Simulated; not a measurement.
# SrCuO2 (Cmcm): equation of state

The task here is to estimate one member of a computed series from the others.

Program: an electronic-structure code. Level of theory: DFT PBE, scalar-relativistic, plane waves, PAW. These are calculated values, not measurements.

Spin polarisation is switched off on purpose; where the compound carries moments, volume, stiffness and gap are then not the real material's.

## The system as given

Symmetry: Cmcm, No. 63, orthorhombic system. The conventional cell has a = 3.653 Å, b = 16.260 Å, c = 3.969 Å, α = 90.00°, β = 90.00°, γ = 90.00°. Around Sr (site symmetry m2m) lie 7 O at 2.48 to 2.71 Å. Cu (site symmetry m2m) is surrounded by 4 O at 1.90 to 1.99 Å. O (site symmetry m2m) has 3 Cu at 1.91 to 1.99 Å and 2 Sr at 2.59 Å as nearest neighbours. O (site symmetry m2m) has 1 Cu at 1.90 Å and 5 Sr at 2.48 to 2.71 Å as nearest neighbours.

Structure file:

```
CELL_PARAMETERS angstrom
1.82666 -8.13003 0.00000
1.82666 8.13003 0.00000
0.00000 0.00000 3.96882
ATOMIC_POSITIONS crystal
Sr 0.66728 0.33272 0.25000
Sr 0.33272 0.66728 0.75000
Cu 0.93692 0.06308 0.25000
Cu 0.06308 0.93692 0.75000
O 0.05411 0.94589 0.25000
O 0.94589 0.05411 0.75000
O 0.81987 0.18013 0.25000
O 0.18013 0.81987 0.75000
```

An earlier run at PBE left this cell at 14.735 Å³/atom and -0.01 GPa (8×8×8 mesh).

Volume factors to run: 0.980, 1.020, 0.960, 1.040.

The first run:

Contents of input.yaml:

```yaml
crystal:
  lattice:
    - [1.8144033708, -8.0754640656, 0.0]
    - [1.8144033708, 8.0754640656, 0.0]
    - [0.0, 0.0, 3.9421825615]
  atoms:
    - { symbol: Sr, position: [0.6672807537, 0.3327192463, 0.25] }
    - { symbol: Sr, position: [0.3327192463, 0.6672807537, 0.75] }
    - { symbol: Cu, position: [0.9369226237, 0.0630773763, 0.25] }
    - { symbol: Cu, position: [0.0630773763, 0.9369226237, 0.75] }
    - { symbol: O, position: [0.0541147263, 0.9458852737, 0.25] }
    - { symbol: O, position: [0.9458852737, 0.0541147263, 0.75] }
    - { symbol: O, position: [0.8198684175, 0.1801315825, 0.25] }
    - { symbol: O, position: [0.1801315825, 0.8198684175, 0.75] }
basis:
  ecutwfc: 420
  ecutrho_ratio: 4
kpoints:
  mp_grid: { grid: [8, 8, 8] }
hamiltonian:
  xc: pbe
scf:
  occupations: { method: gaussian, width: 0.05 }
output:
  forces: true
  stress: true
  eigenvalues: true
relax:
  f_tol: 0.01
  max_steps: 40
  cell: { stress_tol: 0.1, fix: [volume] }
```

On the command line:

```bash
dft run input.yaml --threads 2 --pin off --max-ram 5120MiB --backend cpu --events-out ev --progress --plain --runs-dir out
```

Steps of the session up to this table: At 0.980 of the relaxed volume; Scaling the volume by 1.020; Volume × 0.960; At 1.040 of the relaxed volume.

One of the session's tables, all rows but one given; the rest of the session is left out.

It belongs to the step «Energy and pressure against volume». 

| volume (Å³/atom) | energy (meV/atom) | pressure (GPa) |
| --- | --- | --- |
| 14.146 | 6.19 | 3.51 |
| 14.440 | ? | ? |
| 14.735 | 0.00 | -0.01 |
| 15.030 | 1.39 | -1.52 |
| 15.324 | 5.40 | -2.85 |

Estimate the missing values for volume (Å³/atom) = 14.440.

Worked estimate for «energy (meV/atom)». A straight line through the neighbours (14.146, 6.19) and (14.735, 0.00) gives 6.19 + (0.00 − 6.19) × (14.440 − 14.146) / (14.735 − 14.146) = 3.10; a parabola fitted to 3 rows on both sides gives 1.61.

The run gave: energy (meV/atom): 1.48; pressure (GPa): 1.67. In «energy (meV/atom)» the line misses by +1.62 and the parabola by +0.13.

Run times: 5 of the runs behind this (inputs of 8 atoms) took 1.9 to 2.2 min of wall time each (median 2 min), on 2 threads of Arm Neoverse V1. The hosts were shared, and the program was a development build.
